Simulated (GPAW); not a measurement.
# ZrB (Fm-3m) in GPAW: notebook

Aim: see how the results for ZrB move with the level of theory and the settings. Levels: PBEsol, LDA, r2SCANh. Tasks: single point, Fermi surface, hybrid scf.

All numbers are computed with GPAW 26.7.0; they aren't measurements. Logs are shortened: lines on timing, memory, paths and dates and some standing lists are left out, and cuts for length are marked. The log counts tension as positive stress, the text compression.

## (1) The structure

It takes space group Fm-3m (No. 225, cubic). The conventional cell has a = 4.650 Å, b = 4.650 Å, c = 4.650 Å, α = 90.00°, β = 90.00°, γ = 90.00°. Zr (site symmetry m-3m) is surrounded by 6 B at 2.33 Å. B (site symmetry m-3m) is surrounded by 6 Zr at 2.33 Å.

## (2) Single point, PBEsol, 11.58 Å³/atom

The input, run.py:

```python
from ase import Atoms
from ase.dft.bandgap import bandgap
from ase.io import write
from ase.units import GPa
from gpaw import GPAW, PW, setup_paths

setup_paths.insert(0, '.')

atoms = Atoms(['Zr', 'B'],
              cell=[[0.0, 2.232, 2.325],
                    [2.232, 0.0, 2.325],
                    [2.232, 2.232, 0.0]],
              scaled_positions=[[0.0, 0.0, 0.0],
                                [0.5, 0.5, 0.5]],
              pbc=True)

calc = GPAW(mode=PW(800),
            xc='PBEsol',
            kpts={'size': (10, 10, 10), 'gamma': True},
            occupations={'name': 'fermi-dirac', 'width': 0.05},
            nbands=17,
            convergence={'density': 1e-05, 'energy': 1e-05},
            maxiter=150,
            txt='gpaw.txt')
atoms.calc = calc
energy = atoms.get_potential_energy()
forces = atoms.get_forces()
stress = atoms.get_stress()
calc.write('gs.gpw')
write('result.traj', atoms)
print(f'Energy: {energy:.6f} eV')
print('Forces (eV/A):')
print(forces.round(4))
print('Stress (GPa):', (stress / GPa).round(3))
print('Fermi level:', round(calc.get_fermi_level(), 4), 'eV')
print(f'Gap: {bandgap(calc)[0]:.4f} eV, direct: {bandgap(calc, direct=True)[0]:.4f} eV')
```

Potentials or basis: PAW data sets generated in the run's folder for this functional, pw.

Started as:

```
$ gpaw-setup -f PBEsol B Zr
$ OMP_NUM_THREADS=1 python run.py
```

gpaw.txt:

```text
__  _  _
 | _ |_)|_||  |
 |__||  | ||/\| - 26.7.0

Input parameters:
  mode=PW(ecut=800.0),
  convergence={'density': 1e-05, 'energy': 1e-05},
  kpts=MonkhorstPack(size=(10, 10, 10), gamma=True),
  maxiter=150,
  nbands=17,
  occupations=Occupations(name='fermi-dirac', width=0.05),
  xc=XC(name='PBEsol')

Diagonalizing LCAO Hamiltonian
Converting LCAO to pw mode

              B

       Zr

Atoms  # Å, Bohr magnetons
|   | symbol |        x |        y |        z |    initial magnetic moments |
|---|--------|----------|----------|----------|-----------------------------|
| 0 |     Zr | 0.000000 | 0.000000 | 0.000000 | ( 0.0000,  0.0000,  0.0000) |
| 1 |      B | 2.232000 | 2.232000 | 2.325000 | ( 0.0000,  0.0000,  0.0000) |

Unit cell  # Å
| periodic |        x |        y |        z |  lengths |    angles |
|----------|----------|----------|----------|----------|-----------|
|      yes | 0.000000 | 2.232000 | 2.325000 | 3.222957 | 60.679532 |
|      yes | 2.232000 | 0.000000 | 2.325000 | 3.222957 | 60.679532 |
|      yes | 2.232000 | 2.232000 | 0.000000 | 3.156525 | 58.640936 |

Number of symmetries: 16
Symmetry operations  # r_c * U_cc + t_c -> r_c
|    | kind |            matrix            |
|----|------|------------------------------|
|  0 |  σ   |  1, 0, 0,  1, 0,-1,  1,-1, 0 |
|  1 |  E   |  1, 0, 0,  0, 1, 0,  0, 0, 1 |
|  2 |  C4  |  1, 0,-1,  1, 0, 0,  1,-1, 0 |
|  3 |  σ   |  1, 0,-1,  0, 1,-1,  0, 0,-1 |
|  4 |  σ   |  0, 1, 0,  1, 0, 0,  0, 0, 1 |
|  5 |  C4  |  0, 1, 0,  0, 1,-1, -1, 1, 0 |
|  6 |  C2  |  0, 1,-1,  1, 0,-1,  0, 0,-1 |
|  7 |  σ   |  0, 1,-1,  0, 1, 0, -1, 1, 0 |
|  8 |  C2  |  0,-1, 1,  0,-1, 0,  1,-1, 0 |
|  9 |  σ   |  0,-1, 1, -1, 0, 1,  0, 0, 1 |
| 10 |  S4  |  0,-1, 0,  0,-1, 1,  1,-1, 0 |
| 11 |  C2  |  0,-1, 0, -1, 0, 0,  0, 0,-1 |
| 12 |  C2  | -1, 0, 1,  0,-1, 1,  0, 0, 1 |
| 13 |  S4  | -1, 0, 1, -1, 0, 0, -1, 1, 0 |
| 14 |  i   | -1, 0, 0,  0,-1, 0,  0, 0,-1 |
| 15 |  C2  | -1, 0, 0, -1, 0, 1, -1, 1, 0 |

BZ-sampling:
  Number of BZ points: 1000
  Number of IBZ points: 102

  Monkhorst-Pack size: [10, 10, 10]
  Monkhorst-Pack shift: [0.05, 0.05, 0.05]

K-points  # in reciprocal-cell coordinates
|     |                                coordinates |     weight |
|-----|--------------------------------------------|------------|
|   0 | (  0.00000000,   0.00000000,   0.00000000) | 0.00100000 |
|   1 | (  0.10000000,   0.00000000,   0.10000000) | 0.00400000 |
|   2 | (  0.10000000,   0.10000000,   0.00000000) | 0.00200000 |
|   3 | (  0.10000000,   0.10000000,   0.10000000) | 0.00800000 |
|   4 | (  0.10000000,   0.10000000,   0.20000000) | 0.00400000 |
|   5 | (  0.20000000,   0.00000000,   0.20000000) | 0.00400000 |
|   6 | (  0.20000000,   0.10000000,   0.10000000) | 0.00800000 |
|   7 | (  0.20000000,   0.10000000,   0.20000000) | 0.01600000 |
|   8 | (  0.20000000,   0.10000000,   0.30000000) | 0.00800000 |
|   9 | (  0.20000000,   0.20000000,   0.00000000) | 0.00200000 |
| ... |                                            |            |
| 101 | (  0.50000000,   0.50000000,   0.50000000) | 0.00400000 |

Plane wave coefficients: 1209
Cutoff: 800.0 eV

Spin-components: 1 (collinear spins)
Bands:           17
Projectors:      11
Spin-degeneracy: 2
Datatype:        complex128

Parallelization:
  kpt:    1
  domain: 1
  band:   1

Density:
  Valence electrons: 15.0
  Components: 1
  Grid points: [24 24 24]
  Charge: 0.0  # |e|

Potential:
  Grid points: [24 24 24]

species:
  Zr:
    name:    Zirconium
    Z:       40.0
    valence: 12
    core:    28
    charge:  0.0  # [|e|]
    compensation charges:
      type: gauss
      rc: 0.40  # [Å]
      lmax: 2
    cutoffs:
      filter: 2.39  # [Å]
      core: 1.59  # [Å]
    projectors
    | kind |    occ | energy [eV] | rcut [Å] |
    |------|--------|-------------|----------|
    |   4s |  2.000 |     -54.429 |    1.323 |
    |   5s |  2.000 |      -4.463 |    1.323 |
    |   4p |  6.000 |     -32.434 |    1.334 |
    |   5p |  0.000 |      -1.454 |    1.334 |
    |   4d |  2.000 |      -3.613 |    1.244 |
    |    d |        |      23.598 |    1.244 |

    Using partial waves for Zr as LCAO basis

  B:
    name:    Boron
    Z:       5.0
    valence: 3
    core:    2
    charge:  0.0  # [|e|]
    compensation charges:
      type: gauss
      rc: 0.20  # [Å]
      lmax: 2
    cutoffs:
      filter: 1.14  # [Å]
      core: 1.42  # [Å]
    projectors
    | kind |    occ | energy [eV] | rcut [Å] |
    |------|--------|-------------|----------|
    |   2s |  2.000 |      -9.361 |    0.635 |
    |   2p |  1.000 |      -3.555 |    0.635 |
    |    s |        |      17.850 |    0.635 |
    |    p |        |      23.657 |    0.635 |
    |    d |        |       0.000 |    0.635 |

    Using partial waves for B as LCAO basis

Reference energy: -98503.708226  # eV

eigensolver:
  PPCG
  Converge bands: occupied
  niter=2

density mixing:
  MSR1-Mixer
  Pratt-step length: 0.05
  Maximum mixing coefficient: 0.75
  Old densities: 10
  SVD Regularization: 0.005
  Good broyden scale: 1.0
  Trust region scale: 1.0
  Backstep threshold: 4.0
  History deletion threshold: 6.0
  Fourier metric: weight=20.0, sigma=0.015

occupation numbers:
  Fermi-Dirac:
    width: 0.0500  # eV

poisson solver:
  ecut: 6400.0  # eV

xc functional:
  name: PBEsol with 2 nearest neighbor stencil

convergence criteria:
- Maximum integral of absolute [dens]ity change: 1e-05 electrons / valence electron
- Maximum [total energy] change in last 3 cyles: 1e-05 eV / valence electron
- Maximum integral of absolute [eigenst]ate change: 4e-08 eV^2 / valence electron
maximum number of iterations: 150

SCF iterations
|iter     | |      energy | eigst |  dens |
|---------|-|-------------|-------|-------|
|iter:   1| |  -15.830915 | +0.28 |       |
|iter:   2| |  -15.636009 | -1.67 | -0.99 |
|iter:   3| |  -15.018777 | -1.28 | -1.05 |
|iter:   4| |  -15.027751 | -3.32 | -1.90 |
|iter:   5| |  -15.031128 | -4.07 | -2.21 |
|iter:   6| |  -15.031125 | -5.87 | -3.47 |
|iter:   7| |  -15.031125c| -7.31 | -4.12 |
|iter:   8| |  -15.031124c| -7.56c| -4.70 |
|iter:   9| |  -15.031124c| -8.66c| -5.80c|

Converged in 9 steps
Energy contributions relative to reference atoms: (reference = -98503.708226)

Energy contributions:
  Kinetic:          36.789251
  Coulomb:         -30.992262
  Zero:              0.417588
  External:          0.000000
  Xc:              -21.241479
  Entropy:          -0.008446
  Spinorbit:         0.000000
  ----------------------------
  Free energy:     -15.035348
  Extrapolated:    -15.031124

dipole moment: (-16.259958, -16.259958, -16.937457)  # |e|*Ang

Fermi level: 10.989
Eigenvalues  # (at kpt = [0.000, 0.000, 0.000])
| band index |      eig [eV] | occ [0-2] |
|------------|---------------|-----------|
|          0 |       -35.381 |     2.000 |
|          1 |       -13.096 |     2.000 |
|          2 |       -13.096 |     2.000 |
|          3 |       -13.057 |     2.000 |
|          4 |         2.552 |     2.000 |
|          5 |        12.566 |     0.000 |
|          6 |        13.092 |     0.000 |
|          7 |        13.092 |     0.000 |
|          8 |        14.644 |     0.000 |
|          9 |        14.751 |     0.000 |
|         10 |        15.132 |     0.000 |
|         11 |        15.132 |     0.000 |
|         12 |        15.201 |     0.000 |
|        ... |               |           |
|         16 |        37.141 |     0.000 |

No gap
No difference between direct/indirect transitions

Forces  # eV/Ang
|       x |       y |       z |
|---------|---------|---------|
| 0.00000 | 0.00000 | 0.00000 |  # Zr   0
| 0.00000 | 0.00000 | 0.00000 |  # B    1

Stress tensor  # eV/Ang^3
|         x |         y |         z |
|-----------|-----------|-----------|
| -0.387989 |  0.000000 |  0.000000 |
|  0.000000 | -0.387989 |  0.000000 |
|  0.000000 |  0.000000 | -0.237373 |

# Writing to gs.gpw (mode='')
```

Run time: 42 s. Hardware: 1 thread of Arm Neoverse V2, shared host; peak memory 0.2 GiB.

What came out:

```yaml
Free_energy: -15.0353 eV
Pressure: 54.1 GPa
Band_gap_on_the_k_mesh: none (metal or under the smearing width)
```

Caveat: the density grid can change from cell to cell, which puts small steps into energies and stress.

## (3) Single point, PBEsol, 12.07 Å³/atom

run.py: that of step 2 with these lines changed.

```diff
@@ -9,5 +9,5 @@
 atoms = Atoms(['Zr', 'B'],
-              cell=[[0.0, 2.232, 2.325],
-                    [2.232, 0.0, 2.325],
-                    [2.232, 2.232, 0.0]],
+              cell=[[0.0, 2.2785, 2.325],
+                    [2.2785, 0.0, 2.325],
+                    [2.2785, 2.2785, 0.0]],
               scaled_positions=[[0.0, 0.0, 0.0],
```

Potentials or basis: PAW data sets generated in the run's folder for this functional, pw.

Started as:

```
$ gpaw-setup -f PBEsol B Zr
$ OMP_NUM_THREADS=1 python run.py
```

Run time: 45 s. Hardware: 1 thread of Arm Neoverse V2, shared host; peak memory 0.2 GiB.

The run converged. Its results:

| Property | Result |
| --- | --- |
| Free energy | -15.3585 eV |
| Pressure | 40.4 GPa |
| Band gap on the k mesh | none (metal or under the smearing width) |

Caveat: the density grid can change from cell to cell, which puts small steps into energies and stress.

[end of part 1 of 2]
